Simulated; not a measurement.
SiC (Moissanite 3C): single point with PBE

**The experiment to reproduce.**

“Insight into the structural, elastic and electronic properties of a new orthorhombic 6O-SiC polytype”, 2020, pmc:7200658 quotes, for a bulk crystal of SiC: band gap 2.4 eV (indirect).

The system is SiC (Moissanite 3C).

```
Si C
1.0
     0.00000    2.17900    2.17900
     2.17900    0.00000    2.17900
     2.17900    2.17900    0.00000
Si C
1 1
Direct
  0.00000 0.00000 0.00000
  0.75000 0.75000 0.75000
```

```yaml
Program: an electronic-structure code
Task: single point
Functional: PBE
Potentials_or_basis: built-in PAW
Cutoff: "420 eV (not typed: the program's choice for these potentials)"
k_mesh: 10 × 10 × 10
Occupations: gaussian, width 0.027 eV
Spin: no spin polarisation
```

| Property | Result |
| --- | --- |
| Pressure | 3.3 GPa |
| Band gap on the k mesh | 1.36 eV, indirect (least direct gap 4.55 eV) |

Levels at points of the mesh, in eV from the valence-band top:
```csv
k point,band 1,band 2,band 3,band 4,band 5,band 6,band 7,band 8
"(0.00, 0.00, 0.00)",-15.40,0.00,0.00,0.00,6.21,7.31,7.31,7.31
"(0.00, 0.00, -0.50)",-11.84,-8.53,-1.05,-1.05,5.43,7.23,7.23,10.04
"(0.00, -0.50, -0.50)",-10.38,-7.80,-3.19,-3.19,1.36,4.33,14.02,14.02
```

It took 0.95 s on 2 threads of Intel(R) Xeon(R) Processor @ 2.70GHz, with other jobs on the host, peak memory 0.3 GiB.

Against the measured gap of SiC, 2.4 eV (indirect; quoted in “Insight into the structural, elastic and electronic properties of a new orthorhombic 6O-SiC polytype”, 2020, pmc:7200658), the calculated 1.36 eV is off by -1.04 eV. The value is that of PBE on a finite k mesh, which can miss the band edges, without temperature or zero-point motion. Semilocal functionals fall short of measured gaps as a rule.
